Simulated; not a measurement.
# TaW under changes of volume

One of the cells (16.837 Å³/atom); the others are scaled copies at fixed shape and fractional positions:

```
CELL_PARAMETERS angstrom
1.61413 -2.30703 0.00000
1.61413 2.30703 0.00000
0.00000 0.00000 4.52140
ATOMIC_POSITIONS crystal
W 0.50000 0.50000 0.50000
Ta 0.00000 0.00000 0.00000
```

The cell comes from a database or a generator and needn't be the stable form of this composition.

```yaml
Program: an electronic-structure code
Functional: PBEsol
Potentials_or_basis: built-in PAW
Cutoff: "420 eV (not typed: the program's choice for these potentials)"
k_mesh: 10 × 10 × 6
Occupations: fermi-dirac, width 0.05 eV
Spin: no spin polarisation
```

```tsv
volume (Å³/atom)	energy over the lowest point (meV/atom)	pressure (GPa)
15.827	24.98	12.1
16.163	?	?
16.500	0.00	0.1
16.837	5.27	-5.0
17.174	20.79	-9.6
17.510	45.52	-13.8
17.847	78.56	-17.6
```

Q: What does the run at 16.163 Å³/atom give?

A: Energy over the lowest point 6.16 meV/atom; pressure 5.8 GPa.

Worked out: A Birch-Murnaghan fit of order 3 (a polynomial in V^(-2/3)) to the other rows has its minimum at 16.51 Å³/atom with B0 = V·E''(V) = 265 GPa and B' = 4.2 at fixed shape and positions, which overstates the stiffness. It gives 6.16 meV/atom at 16.163 Å³/atom, against the run's 6.16, and -dE/dV = 5.8 GPa, against 5.8.

Energies are extrapolated to zero smearing.

Caveats: the PAW data sets come from PBE, with cores solved anew for the run's functional, which leaves a small shift of forces and pressure.

Cost: 7 timed runs behind this (PBEsol single point; inputs of 2 atoms) took 2.2 to 2.5 s of wall time each (median 2.4 s), on one thread of Intel Xeon at 2.3 GHz. Launch command: `dft run input.yaml --threads 1 --pin off --max-ram 3584MiB --backend cpu --events-out ev --progress --plain --runs-dir out`. The hosts were shared, so the times are rough. The program was a development build.
